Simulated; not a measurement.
## KSiH3: field gradients at two levels of theory

Cell: a Materials Project structure (computed, not necessarily an observed phase), taken as it stands.

```xyz
20
Lattice="8.7710 0.0000 0.0000 0.0000 5.3013 0.0000 0.0000 0.0000 6.8769" Properties=species:S:1:pos:R:3 pbc="T T T"
K     6.0143    1.3253    2.4133
K     2.7567    3.9760    4.4635
K     7.1422    3.9760    5.8518
K     1.6288    1.3253    1.0251
Si    4.7876    1.3253    5.8377
Si    3.9835    3.9760    1.0391
Si    8.3690    3.9760    2.3993
Si    0.4020    1.3253    4.4775
H     3.6778    5.0944    2.0580
H     5.0933    2.4438    4.8189
H     0.7077    0.2069    5.4964
H     8.0633    2.8575    1.3805
H     5.0933    0.2069    4.8189
H     3.6778    2.8575    2.0580
H     8.0633    5.0944    1.3805
H     0.7077    2.4438    5.4964
H     7.6735    1.3253    4.7832
H     1.0975    3.9760    2.0937
H     5.4830    3.9760    1.3447
H     3.2880    1.3253    5.5321
```

Sites (sets of like atoms) are named by element and the number of their first atom in this list.

First run. The numbers come from a DFT calculation (PBE, plane waves and PAW, scalar-relativistic, 420 eV cutoff, Γ-centred 4×6×5 k-points, Fermi–Dirac smearing 0.05 eV).

| site | atom | V_zz (10²¹ V/m²) | η |
| --- | --- | --- | --- |
| K | 1 | -0.38 | 0.29 |
| Si | 5 | -6.10 | 0.11 |
| H9 | 9 | 1.17 | 0.07 |
| H17 | 17 | 1.23 | 0.10 |

Second run. The same atoms and settings, except that the functional is r2SCAN and the cutoff is 500 eV.

**Question.** Given the first result, estimate the second.

**Answer.** 

```json
{"site": "K", "atom": "1", "V_zz": "-0.39", "η": "0.40", "change of V_zz": "-0.01"}
{"site": "Si", "atom": "5", "V_zz": "-6.32", "η": "0.11", "change of V_zz": "-0.22"}
{"site": "H9", "atom": "9", "V_zz": "1.16", "η": "0.08", "change of V_zz": "-0.01"}
{"site": "H17", "atom": "17", "V_zz": "1.22", "η": "0.10", "change of V_zz": "-0.01"}
```

The largest change of V_zz is on Si, from -6.10 to -6.32. In per cent, |V_zz| changes by +4 on Si, -1 on H (all sites that start above 0.5).

For the first run: The largest force is 0.3 eV/Å, so the atoms aren't at the calculated equilibrium and relaxing them would move these values.

Cost: of two timed runs behind this (inputs of 20 atoms), the shorter took 37 s of wall time and the longer 81 s, on one thread of Arm Neoverse V2. Launch command: `dft run input.yaml --threads 1 --pin off --max-ram 2560MiB --backend cpu --events-out ev --progress --plain --runs-dir out`. The hosts were shared, and the program was a development build.
